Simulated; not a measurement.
Crystal: YbAs.

```
Yb As
1.0
     0.00000    2.84900    2.84900
     2.84900    0.00000    2.84900
     2.84900    2.84900    0.00000
Yb As
1 1
Direct
  0.00000 0.00000 0.00000
  0.50000 0.50000 0.50000
```

Base run:

```yaml
Program: an electronic-structure code
Functional: PBEsol
Potentials_or_basis: built-in PAW
Cutoff: "420 eV (not typed: the program's choice for these potentials)"
k_mesh: 8 × 8 × 8
Occupations: fermi-dirac, width 0.05 eV
Spin: collinear spin, ferromagnetic start
Starting_moments: "[1.0, 0.0] μB"
```

Its results: band gap on the k mesh none (metal or under the smearing width); pressure 0.0 GPa; net moment 0.00 μB per cell.

Q: The run is repeated on the same cell with these changes: functional from PBEsol to HSEsol; k mesh from 8 × 8 × 8 to 4 × 4 × 4. What comes out?

A: Band gap on the k mesh none (metal or under the smearing width); pressure 3.4 GPa; net moment 0.14 μB per cell; site moments Yb +0.07; As +0.05 μB.

Several settings changed at once, so the effect can't be laid on one alone.

Caveats: some runs use coarse meshes; spin-orbit coupling is left out, which moves the levels of the heavy elements; the PAW data sets come from PBE, with cores solved anew for the run's functional, which leaves a small shift of forces and pressure; without U or exact exchange the f levels are misplaced, which can close gaps and shift moments and volumes (some runs); the starting moments weren't kept (some runs); the magnetic or orbital state may not be the lowest (some runs); the thresholds are loose for stress (some runs).

Wall times with 2 atoms in the input: PBEsol band structure, 7.3 s on 2 threads of Arm Neoverse V1; HSEsol band structure, 4.1 min on 2 threads of Arm Neoverse V2. Launch command: `dft run input.yaml --threads 2 --pin off --max-ram 5632MiB --backend cpu --events-out ev --progress --plain --runs-dir out`. This isn't a like-for-like benchmark. The hosts were shared, and the program was a development build.
